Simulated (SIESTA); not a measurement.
Runs of SIESTA 5.4.2 on NbRu. The structure is cubic, space group Pm-3m (No. 221). The conventional cell has a = 3.184 Å, b = 3.184 Å, c = 3.184 Å, α = 90.00°, β = 90.00°, γ = 90.00°. Ru (site symmetry m-3m) has 8 Nb at 2.76 Å as nearest neighbours. Nb (site symmetry m-3m) is surrounded by 8 Ru at 2.76 Å. 

| task | level | potentials or basis | cell | k mesh | optimiser | force tolerance | stress tolerance (GPa) | grid cutoff | energy shift | gap on the mesh (eV) | pressure (GPa) | V0 of scaled cells (Å³/atom) | B0 (GPa) |
| --- | --- | --- | --- | --- | --- | --- | --- | --- | --- | --- | --- | --- | --- |
| relaxation of cell and atoms | PBEsol | PseudoDojo 0.4 standard (PBEsol files), DZP (energy shift 0.003 Ry; two zetas on semicore shells) | relaxed | 6 × 6 × 6 | Broyden | 0.01 eV/Å | 0.05 | 1200 Ry | 0.003 Ry | none | 0.0 | - | - |
| single point | LDA | SPMS 1.0 (PBE files) or PseudoDojo by element, TZTP (energy shift 0.005 Ry) | as given | 8 × 8 × 8 | - | - | - | 800 Ry | 0.005 Ry | none | -14.5 | - | - |
| equation of state | LDA | PseudoDojo 0.4 standard (LDA files), DZP (energy shift 0.003 Ry; two zetas on semicore shells) | as given | 8 × 8 × 8 | - | - | - | 800 Ry | 0.003 Ry | - | - | 15.37 | 269 |
| equation of state | PBEsol | PseudoDojo 0.4 standard (PBEsol files), DZP (energy shift 0.003 Ry; two zetas on semicore shells) | as given | 8 × 8 × 8 | - | - | - | 800 Ry | 0.003 Ry | - | - | (a) | 253 |
| band structure | PBEsol | PseudoDojo 0.4 standard (PBEsol files), DZP (energy shift 0.003 Ry; two zetas on semicore shells) | as given | 8 × 8 × 8 | - | - | - | 800 Ry | 0.003 Ry | none | (b) | - | - |

Alike in all rows: no spin polarisation; smearing fermi-dirac 0.05 eV.

**Question.** Estimate the missing entries.

**Answer.** (a) 15.65; (b) -7.4.

Caveats: the basis of atomic orbitals isn't converged, which shifts pressures, moduli and gaps; semicore shells carry a single zeta, which can move pressures by several GPa and volumes by a few percent (some runs); the valence orbitals were made in a potential fitted to the semicore shell under them, which widens gaps by tenths of an eV or more (some runs); the potentials were made for another functional, which shifts forces and pressure (some runs).

A k mesh can miss the band edges, and the runs leave out spin-orbit coupling on Nb, Ru.

A gap of «none» marks a metal or a gap under the smearing width.

Not every run made on this cell is shown here.

Wall-clock times with 2 atoms in the input: PBEsol band structure, 2.2 min; LDA single point, 3 min; PBEsol cell relaxation, 10 min; LDA equation of state, 11 min; PBEsol equation of state, 12 min. They ran on one thread of various AMD EPYC, Arm Neoverse and Intel Xeon processors. The times give a sense of scale, and aren't a controlled comparison. The hosts were shared with other jobs, which can slow a run.
